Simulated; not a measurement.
The system is CuO (Tenorite).

```
CELL_PARAMETERS angstrom
2.34465 -1.71340 0.00000
2.34465 1.71340 0.00000
-0.86055 0.00000 5.05944
ATOMIC_POSITIONS crystal
Cu 0.49680 0.00320 0.50000
Cu 0.00320 0.49680 0.00000
O 0.40560 0.57140 0.75370
O 0.57140 0.40560 0.25370
```

Base run:

```yaml
Program: an electronic-structure code
Functional: PBEsol
Potentials_or_basis: built-in PAW
Cutoff: 420 eV
Density_cutoff: 1680 eV
k_mesh: 10 × 10 × 5
Occupations: fermi-dirac, width 0.05 eV
Spin: no spin polarisation
Hubbard_terms: Cu d U = 4 eV
```

Its results: band gap on the k mesh none (metal or under the smearing width); pressure -0.8 GPa; largest force 0.777 eV/Å.

After a change of settings the same cell gave: band gap on the k mesh none (metal or under the smearing width); pressure 0.4 GPa; largest force 0.805 eV/Å. Which change was it?
A. hubbard terms from Cu d U = 4 eV to none; hubbard projectors from ortho-atomic (the default) to none
B. functional from PBEsol to r2SCAN; cutoff from 420 eV to 500 eV; density cutoff from 1680 eV to 2000 eV; hubbard terms from Cu d U = 4 eV to none; hubbard projectors from ortho-atomic (the default) to none
C. hubbard terms from Cu d U = 4 eV to Cu d U = 6 eV
D. hubbard terms from Cu d U = 4 eV to Cu d U = 3 eV

C.

Caveats: the run has no spin polarisation; U without spin polarisation on a metal has little footing; the PAW data sets come from PBE, with cores solved anew for the run's functional, which leaves a small shift of forces and pressure.

Not every run made on this cell is shown here.

Cost: 10 timed runs behind this (inputs of 4 atoms) took 15 to 26 s of wall time each (median 19 s), on 1 to 2 threads of various AMD EPYC and Intel Xeon processors. For example: PBEsol band structure, 15 s on 2 threads; PBEsol+U band structure (7 runs), 18 to 20 s each on 2 threads; r2SCAN band structure, 26 s on 2 threads. Each time covers all that its run computed. The hosts were shared with other jobs. The program was a development build.
